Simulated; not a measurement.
Runs of the program on MnPt. Symmetry: P4/mmm, No. 123, tetragonal system. The conventional cell has a = 2.830 Å, b = 2.830 Å, c = 3.660 Å, α = 90.00°, β = 90.00°, γ = 90.00°. Pt (site symmetry 4/mmm) has 8 Mn at 2.71 Å and 4 Pt at 2.83 Å as nearest neighbours. Around Mn (site symmetry 4/mmm) lie 8 Pt at 2.71 Å and 4 Mn at 2.83 Å.

| spin | fixed moment (μB) | pressure (GPa) | moment (μB) |
| --- | --- | --- | --- |
| collinear, ferromagnetic start | 3.0 | -6.8 | 3.00 |
| collinear, ferromagnetic start | 4.0 | 2.3 | 4.00 |
| collinear, ferromagnetic start | 8.0 | 72.4 | 8.00 |
| collinear, ferromagnetic start | 1.0 | (b) | 1.00 |
| collinear, program default start | 0.0 | -20.5 | 0.00 |
| collinear, ferromagnetic start | 2.0 | -14.1 | 2.00 |
| collinear, ferromagnetic start | 6.0 | (a) | 6.00 |
| collinear, ferromagnetic start | 5.0 | 13.2 | 5.00 |

Alike in all rows: task single point; level PBE; potentials or basis built-in PAW; cell as given; k mesh 8 × 8 × 6; cutoff (eV) 420; smearing fermi-dirac 0.05 eV.

**Question.** Fill in the values left out.

**Answer.** (a) 27.3; (b) -17.0.

Caveats: the total moment is fixed, so each spin has its own Fermi level; the thresholds are loose for stress; the pressure on the cell as given is tens of GPa (some runs).

Time and hardware: 8 timed runs behind this (PBE single point; inputs of 2 atoms) needed 1.7 to 5.2 s of wall time each (median 3.2 s), on 2 threads of Arm Neoverse V1. Launch command: `dft run input.yaml --threads 2 --pin off --max-ram 5632MiB --backend cpu --events-out ev --progress --plain --runs-dir out`. The hosts were shared, and the program was a development build.
